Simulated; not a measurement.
**Equilibrium volume of BAs by functional**

```cif
data_structure
_symmetry_space_group_name_H-M 'P 1'
_symmetry_Int_Tables_number 1
_cell_length_a 3.3778
_cell_length_b 3.3778
_cell_length_c 3.3778
_cell_angle_alpha 60.000
_cell_angle_beta 60.000
_cell_angle_gamma 60.000
_cell_volume 27.25
loop_
_atom_site_label
_atom_site_type_symbol
_atom_site_fract_x
_atom_site_fract_y
_atom_site_fract_z
_atom_site_occupancy
B1 B 0.00000 0.00000 0.00000 1
As1 As 0.75000 0.75000 0.75000 1
```

The runs use the primitive cell with vectors (0.000, 2.389, 2.389), (2.389, 0.000, 2.389), (2.389, 2.389, 0.000) Å, to which the k mesh refers.

The cell is COD entry 9008833, as deposited and not checked against the literature; nothing was relaxed.

All-electron LAPW, scalar-relativistic.

Numerical set-up: a Γ-centred 15×15×15 k mesh, Fermi–Dirac smearing of 0.03 eV, basis error target 0.25 meV/atom, no spin polarisation.

With PBE, a Birch–Murnaghan fit over five volumes gives V0 = 13.90 Å³/atom, B0 = 131.3 GPa and B0′ = 4.10. At the listed cell (13.63 Å³/atom) the functionals give these pressures:

```csv
functional,P (GPa)
PBE,2.73
LDA,-3.92
PBEsol,-0.83
r²SCAN,0.65
```

Question: Taking the stiffness at this cell, B = B0 + B0′P = 142.5 GPa, to hold for all functionals, estimate each one's zero-pressure volume for this shape.

Answer: Murnaghan's form from the cell, V0 = V (1 − B0′P/B)^(−1/B0′), gives LDA 13.28, PBEsol 13.55, r²SCAN 13.69 Å³/atom, against 13.90 for PBE; in length, LDA -1.5 %, PBEsol -0.9 %, r²SCAN -0.5 % from PBE. Each functional's own stiffness differs, by 20 to 30 % at times, and the shifts of volume are uncertain by as much.

Question: A second PBEsol run at V/V(cell) = 0.96 gives 5.25 GPa. Use both PBEsol points to improve its estimate.

Answer: The mean modulus over that step is −ΔP/Δln V = 149 GPa. A Murnaghan curve with the same B0′ through both points has B0 = 140 GPa and V0 = 13.54 Å³/atom, which confirms the first estimate of 13.55.

Cost: 13 timed runs behind this (inputs of 2 atoms) took 24 to 37 s of wall time each (median 27 s), on one thread of Arm Neoverse V2 or Intel Xeon Platinum 8488C (Sapphire Rapids), where recorded. Some hosts were shared with other jobs. The program was a development build.
